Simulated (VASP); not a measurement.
A run of VASP 6.6.1 is set up as follows.

File INCAR:

```
ALGO     = Normal         # electronic algorithm
EDIFF    = 1E-6           # SCF threshold, eV
ENCUT    = 700            # plane-wave cutoff, eV
GGA      = PS             # functional
ISIF     = 2              # what is computed and relaxed
ISMEAR   = 0              # smearing method
LASPH    = T              # aspherical terms in the spheres
LCHARG   = F              # write CHGCAR
LREAL    = F              # projectors in reciprocal space
LWAVE    = F              # write WAVECAR
NBANDS   = 35             # bands
NELM     = 60             # most SCF steps
PREC     = Accurate       # precision mode
SIGMA    = 0.1            # smearing width, eV
```

The input KPOINTS:

```
k-points
0
Gamma
  14 8 8
```

The input POSCAR:

```
WO2
1.0
    2.6765300000      0.0000000000     -0.0119000000
    0.0000000000      4.9677800000      0.0000000000
   -2.6548600000      0.0000000000      4.9746100000
W O
2 4
Direct
    1.0000000000      0.5000000000      0.0000000000
    1.0000000000      0.0000000000      0.5000000000
    0.7200700000      0.7193600000      0.2199500000
    0.2799300000      0.2193600000      0.2800500000
    0.2799300000      0.2806400000      0.7800500000
    0.7200700000      0.7806400000      0.7199500000
```

Potentials or basis: VASP PAW PBE potentials, release 64 (W_sv, O).

The run is started by

```bash
$ cat potpaw_PBE.64/W_sv/POTCAR potpaw_PBE.64/O/POTCAR > POTCAR
$ mpirun -np 1 vasp_std > vasp.out
```

(1) Predict the largest force.

(2) Estimate the pressure.

(3) Predict the band gap on the k mesh.

Answers

(1) 0.005 eV/Å.

(2) -0.1 GPa.

(3) none (metal or under the smearing width).

Caveat: the PAW data sets were made with another functional, which shifts forces and pressure a little.

Run time: the PBEsol single point behind this (6 atoms in its input) took 7.2 min on one MPI rank of Intel Xeon 6975P-C (Granite Rapids). The host was shared with other jobs, which can slow a run.
